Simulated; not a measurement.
A 4-atom cell of SrGaSiH started from a crystallographic database with hydrogen sites as listed, relaxed with r2SCAN: 5 runs in a PAW code, each a calculation of independent-particle optics. The symmetry is P3m1 (No. 156, trigonal); a = 4.166 Å, c = 4.979 Å in the conventional setting, 18.71 Å³ an atom. Sr is surrounded by 3 H at 2.46 Å and 6 Si at 3.28–3.65 Å; Ga is surrounded by 1 H at 1.74 Å and 3 Si at 2.46 Å; Si is surrounded by 3 Ga at 2.46 Å and 6 Sr at 3.28–3.65 Å; H is surrounded by 1 Ga at 1.74 Å and 3 Sr at 2.46 Å. The values are computed, spin-unpolarised, and not measurements.

```
CELL_PARAMETERS angstrom
4.16632 0.00000 0.00000
-2.08316 3.60814 0.00000
0.00000 0.00000 4.97856
ATOMIC_POSITIONS crystal
Sr 0.00000 0.00000 0.99988
Ga 0.66667 0.33333 0.55004
Si 0.33333 0.66667 0.44753
H 0.66667 0.33333 0.89945
```

On meshes this coarse, single peaks can be features of the mesh. No local fields, no excitons; the zone sum runs over the cells of the mesh, and ε∞ includes the bands left out of the spectrum. Up to four peaks are listed, those above 15 % of the tallest and inside the complete range; the four can differ from row to row. Rows marked drawn have settings drawn at random (some not listed).

| functional | k mesh | broadening (eV) | scissors (eV) | range (eV) | settings | direct gap on the mesh before scissors (eV) | ε∞ xx | ε∞ yy | ε∞ zz | complete up to (eV) | tallest peaks of mean ε₂ (eV) |
| --- | --- | --- | --- | --- | --- | --- | --- | --- | --- | --- | --- |
| PBE | 6×6×4 | 0.1 | 0.00 | 0–12 | chosen | 1.24 | 16.45 | 16.45 | 12.95 | 12.0 | 2.55 3.90 4.55 5.10 |
| r2SCAN | 6×6×4 | 0.1 | 0.00 | 0–12 | chosen | 1.45 | 13.75 | 13.75 | 10.79 | 12.0 | 2.85 4.30 4.95 5.70 |
| PBE | 6×6×4 | 0.1 | 0.48 (to HSE06) | 0–12 | chosen | 1.24 | 14.18 | 14.18 | 11.29 | 12.0 | 3.00 4.40 5.05 5.60 |
| LDA | 6×6×6 | 0.03 | 0.30 | 0–10 | drawn | 1.01 | 15.96 | 15.96 | 12.85 | 10.0 | 2.05 2.75 4.10 4.80 |
| r2SCAN | 6×6×4 | 0.4 | 0.00 | 2–10 | drawn | 1.45 | 13.86 | 13.86 | 10.87 | 10.0 | 3.00 |

The fundamental gap is indirect (0.47 eV with PBE on 6×6×4); the table holds the direct one.

The runs are scalar-relativistic, without spin-orbit coupling.

Run times: 5 timed runs behind this (inputs of 4 atoms) took 28 to 87 s of wall time each (median 37 s), on 4 threads of Arm Neoverse V2. Launch command: `dft run input.yaml --threads 4 --pin off --max-ram 3686MiB --backend cpu --events-out ev --progress --plain --runs-dir out`. The hosts were shared, and the program was a development build.
